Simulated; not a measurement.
All cells below were computed with r2SCAN (plane-wave PAW, no spin polarisation, atoms fixed as given).

Question: Rank them by the largest force on an atom, smallest first.
A.
Rb2HfI6 (500 eV, 4×4×4 mesh on the cell that ran, as a rule the primitive one, fermi-dirac 0.1 eV)
```cif
data_structure
_symmetry_space_group_name_H-M 'Fm-3m'
_symmetry_Int_Tables_number 225
_cell_length_a 11.6133
_cell_length_b 11.6133
_cell_length_c 11.6133
_cell_angle_alpha 90.000
_cell_angle_beta 90.000
_cell_angle_gamma 90.000
_cell_volume 1566.25
loop_
_atom_site_label
_atom_site_type_symbol
_atom_site_symmetry_multiplicity
_atom_site_Wyckoff_symbol
_atom_site_fract_x
_atom_site_fract_y
_atom_site_fract_z
_atom_site_occupancy
I1 I 24 e 0.24370 0.00000 0.00000 1
Hf1 Hf 4 a 0.00000 0.00000 0.00000 1
Rb1 Rb 8 c 0.25000 0.75000 0.75000 1
```
B.
IrO2 (500 eV, 7×7×11 mesh on the cell that ran, as a rule the primitive one, fermi-dirac 0.1 eV)
```cif
data_structure
_symmetry_space_group_name_H-M 'P4_2/mnm'
_symmetry_Int_Tables_number 136
_cell_length_a 4.5767
_cell_length_b 4.5767
_cell_length_c 3.1601
_cell_angle_alpha 90.000
_cell_angle_beta 90.000
_cell_angle_gamma 90.000
_cell_volume 66.19
loop_
_atom_site_label
_atom_site_type_symbol
_atom_site_symmetry_multiplicity
_atom_site_Wyckoff_symbol
_atom_site_fract_x
_atom_site_fract_y
_atom_site_fract_z
_atom_site_occupancy
Ir1 Ir 2 a 0.00000 0.00000 0.00000 1
O1 O 4 f 0.30530 0.30530 0.00000 1
```
C.
TaGe2 (500 eV, 6×6×4 mesh on the cell that ran, as a rule the primitive one, gaussian 0.0228 eV)
```
Ge Ta
1.0
     2.47400    4.28509    0.00000
    -2.47400    4.28509    0.00000
     0.00000    0.00000    6.74363
Ge Ta
6 3
Direct
  0.16400 0.16400 0.50000
  0.83600 0.32800 0.83333
  0.67200 0.16400 0.16667
  0.83600 0.83600 0.50000
  0.16400 0.67200 0.83333
  0.32800 0.83600 0.16667
  0.50000 0.50000 0.50000
  0.50000 0.00000 0.83333
  0.00000 0.50000 0.16667
```

Answer: C (0.03 eV/Å), A (0.16 eV/Å), B (0.40 eV/Å).

Origins: IrO2, a known structure type with other elements, at an estimated volume; Rb2HfI6, a known structure type with other elements, at an estimated volume; TaGe2, a database entry at a rescaled volume. Caveats for one or more cells: many states at the Fermi level without spin polarisation, so a magnetic state may lie lower.

Time and hardware: 3 timed runs behind this (inputs of 6 to 9 atoms) needed 81 s to 3.5 min of wall time each, on one thread (processor not recorded). The program was a development build.
